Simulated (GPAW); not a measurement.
A run of GPAW 26.7.0 is set up as follows.

File run.py:

```python
from ase.dft.bandgap import bandgap
from ase.io import read, write
from ase.units import GPa
from gpaw import GPAW, PW

atoms = read('LuSb2.xyz')

calc = GPAW(mode=PW(800),
            xc='PBE',
            kpts={'size': (9, 9, 3), 'gamma': True},
            occupations={'name': 'methfessel-paxton', 'order': 0, 'width': 0.02},
            nbands=46,
            convergence={'density': 1e-05, 'energy': 1e-05},
            maxiter=150,
            txt='gpaw.txt')
atoms.calc = calc
energy = atoms.get_potential_energy()
forces = atoms.get_forces()
stress = atoms.get_stress()
calc.write('gs.gpw')
write('result.traj', atoms)
print(f'Energy: {energy:.6f} eV')
print('Forces (eV/A):')
print(forces.round(4))
print('Stress (GPa):', (stress / GPa).round(3))
print('Fermi level:', round(calc.get_fermi_level(), 4), 'eV')
print(f'Gap: {bandgap(calc)[0]:.4f} eV, direct: {bandgap(calc, direct=True)[0]:.4f} eV')
```

File LuSb2.xyz:

```xyz
3
Lattice="1.6428930000 -3.1550470000 0.0000000000 1.6428930000 3.1550470000 0.0000000000 0.0000000000 0.0000000000 8.6287830000" Properties=species:S:1:pos:R:3 pbc="T T T"
Lu     0.0000000000      0.0000000000      0.0000000000
Sb     0.8214465000      1.5775235000      2.4900337967
Sb     0.8214465000     -1.5775235000      6.1387492033
```

Potentials or basis: GPAW PAW data sets (gpaw-data 1.2.1), pw.

Run with:

```console
$ OMP_NUM_THREADS=1 python run.py
```

Question: Estimate the band gap on the k mesh.

Answer: None (metal or under the smearing width).

Question: What does it give for the pressure?

Answer: -0.5 GPa.

Stress tensor (GPa, compression positive):
```
 0.17  0.00  0.00
 0.00 -1.50  0.00
 0.00  0.00 -0.10
```

Caveat: one-centre terms of the f shell are cut off. The run has no spin-orbit coupling, so splittings on Lu, Sb are missing.

The PBE single point behind this (3 atoms in its input) took 3.8 min of wall time on one thread of Arm Neoverse V1. The host was shared with other jobs, which can slow a run.
